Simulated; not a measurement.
The calculation used an electronic-structure code, DFT PBE, scalar-relativistic, plane waves, PAW. Settings: cutoff 420 eV, Γ-centred meshes spaced at most about 0.3 Å⁻¹, and about 0.25 Å⁻¹ or finer for metals (2π included), Gaussian smearing. No spin polarisation.

All energies are static (0 K, no zero-point motion).

Two relaxed structures of Nb4N3:

A.

Space group I4/mmm (No. 139). a = 4.402 Å, b = 4.402 Å, c = 8.658 Å, α = 90.00°, β = 90.00°, γ = 90.00°
```csv
atom,site,symmetry,x,y,z
Nb,4c,mmm.,0.5000,0.0000,0.0000
Nb,4e,4mm,0.5000,0.5000,0.2459
N,4d,-4m2,0.5000,0.0000,0.2500
N,2a,4/mmm,0.0000,0.0000,0.0000
```

B.

Space group P-62m (No. 189). a = 6.072 Å, b = 6.072 Å, c = 4.013 Å, α = 90.00°, β = 90.00°, γ = 120.00°
```json
{"atom": "Nb", "site": "3g", "symmetry": "m2m", "x": "0.6517", "y": "0.0000", "z": "0.5000"}
{"atom": "Nb", "site": "1a", "symmetry": "-62m", "x": "0.0000", "y": "0.0000", "z": "0.0000"}
{"atom": "N", "site": "1b", "symmetry": "-62m", "x": "0.0000", "y": "0.0000", "z": "0.5000"}
{"atom": "N", "site": "2d", "symmetry": "-6..", "x": "0.3333", "y": "0.6667", "z": "0.5000"}
```

**Question.** Which form is favoured at zero pressure, and by what margin per atom?

**Answer.** A is lower, by 0.78 eV/atom. A has space group I4/mmm (No. 139), 12.0 Å³/atom and no gap on its mesh; B has space group P-62m (No. 189), 18.3 Å³/atom and no gap. Counting N atoms around Nb (those within 1.25 times the shortest such distance or 1.15 times the sum of covalent radii, 1.27 where that leaves under three; a slash parts the counts of unlike sites), A has Nb 4/5 and B has Nb 2/3. The denser one is the lower, and pressure would at first widen the difference. Origin: A, reached from a Materials Project cell; B, invented. Shaken at random and relaxed again, A came back.

Cells without such a test can be saddle points.
